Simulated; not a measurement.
# Gradients in In2O3 at several cell volumes

Reference cell: an entry of the Crystallography Open Database (COD), its atoms then relaxed with PBE in this cell.

Space group R-3c:H (No. 167); a = 5.4870, c = 14.5100 Å, γ = 120.00°.

```csv
site,Wyckoff,site symmetry,x,y,z
In,12c,3.,0.0000,0.0000,0.8579
O,18e,.2,0.9626,0.3333,0.0833
```

One atom of each set is listed; the run and its k-mesh use a cell of 10 atoms with edges of 5.78, 5.78, 5.78 Å.

Level of theory: DFT, PBE, plane waves and PAW, scalar-relativistic, 420 eV cutoff, Γ-centred 7×7×7 k-points, Fermi–Dirac smearing 0.02 eV.

The cell is scaled uniformly, and the ions relax again at each size.

V_zz in 10²¹ V/m²:

| V/V₀ | In V_zz (η) | O V_zz (η) |
| --- | --- | --- |
| 0.94 | 5.54 (0.00) | -3.97 (0.59) |
| 0.98 | 5.00 (0.00) | -4.26 (0.57) |
| 1.00 | 4.81 (0.00) | -4.41 (0.56) |
| 1.04 | 4.30 (0.00) | -4.66 (0.54) |
| 1.06 | 4.08 (0.00) | -4.77 (0.53) |

(1) One more run gives In 4.53 (0.00), O -4.53 (0.55). At which V/V₀ was it made?

At this cell the PBE pressure is 8 GPa, so with PBE the cell would grow if it were relaxed. Without spin–orbit coupling (the program notes it for In) the gradients can shift by some per cent, and by up to a factor of two, as the program warns.

Results:

(1) V/V₀ = 1.02. In changes steadily, and interpolating it between the rows gives 1.022. Logarithmic slopes d ln|V_zz|/d ln V over the series: In -2.5, O 1.5. Point charges on a uniformly scaled lattice would give −1; atoms that shift within the cell as it changes, and charge that moves in the bonds, make the difference.

Cost: 7 timed runs behind this (inputs of 10 atoms) took 8.5 to 13 s of wall time each (median 11 s), on 4 threads of Arm Neoverse V2. Launch command: `dft run input.yaml --threads 4 --pin off --max-ram 8192MiB --backend cpu --events-out ev --progress --plain --runs-dir out`. The hosts were shared with other jobs. The program was a development build.
